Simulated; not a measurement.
Al$_{3}$Ru$_{2}$ (I4/mmm) under several functionals

Plane-wave DFT with scalar-relativistic PAW potentials. The same structure was relaxed (cell and atoms, symmetry kept) in separate runs at each level. Whether it is the stable form of this composition wasn't checked. No spin polarisation.

```csv
level,cutoff (eV),k mesh,V (Å³/atom),a (Å),c (Å),B0 (GPa)
PBE+D3(BJ),420,16×16×16,13.373,3.071,14.182,–
PBEsol,420,16×16×16,13.461,3.073,14.252,189
PBE,420,16×16×16,13.813,3.102,14.360,–
```

Question: Where does r2SCAN (500 eV, k mesh 16×16×16) fall?

Answer: V (Å³/atom) 13.518, a (Å) 3.077, c (Å) 14.274. Its volume is between those of PBEsol and PBE. The usual order of volumes, PBEsol < PBE, holds here (13.461, 13.813 Å³/atom). As a rule PBEsol, built on the gradient expansion of slowly varying densities, lies between LDA and PBE; PBE's stronger gradient term for exchange weakens bonds. Adding D3 to PBE changes the volume by -3.2 %; the term is attractive, so it pulls cells in. In metals the pairwise form ignores screening by the conduction electrons and often pulls in too far. r2SCAN lies 2.1 % under PBE in volume.

Timing: 11 of the runs behind this (inputs of 5 atoms) took 52 s to 6.9 min of wall time each (median 63 s), on 1 to 2 threads of various AMD EPYC and Intel Xeon processors. The hosts were shared, and the program was a development build.
